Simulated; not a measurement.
A crystal relaxed with r2SCAN has space group P-4m2 (No. 115) and a = 4.613 Å, c = 6.486 Å.

```tsv
atom	site	x	y	z
Mg	1c	0.5000	0.5000	0.5000
Cd	1a	0.0000	0.0000	0.0000
Xx	2g	0.0000	0.5000	0.2557
```

r2SCAN gives a direct gap of 2.00 eV at Γ. HSE06 gives a direct gap of 2.31 eV at Γ. With PBE the gap is 1.46 eV and direct, at Γ. Meshes: r2SCAN 6×6×4, HSE06 4×4×4, PBE 6×6×4. r2SCAN's ε∞ is 6.1 along x and y, 6.0 along z.

Q: Which element is Xx?
A. Te
B. Se
C. O
D. S

A: A. Xx is Te: a 4-atom cell of MgCdTe2 (P-4m2) from a materials database. Around Mg lie 4 Te at 2.80 Å; around Cd lie 4 Te at 2.84 Å; around Te lie 2 Mg at 2.80 Å and 2 Cd at 2.84 Å.

The values are computed, spin-unpolarised, and not measurements.

No spin-orbit coupling is included; it can move band edges with weight on the heavy atoms by tenths of an eV.

The meshes of the hybrids are coarse, so their gaps aren't converged to the digits shown.

Cost: 8 timed runs behind this (inputs of 4 atoms) took 3.8 s to 1.7 min of wall time each (median 22 s), on 2 threads of Intel Xeon 6975P-C (Granite Rapids). The hosts were shared, and the program was a development build.
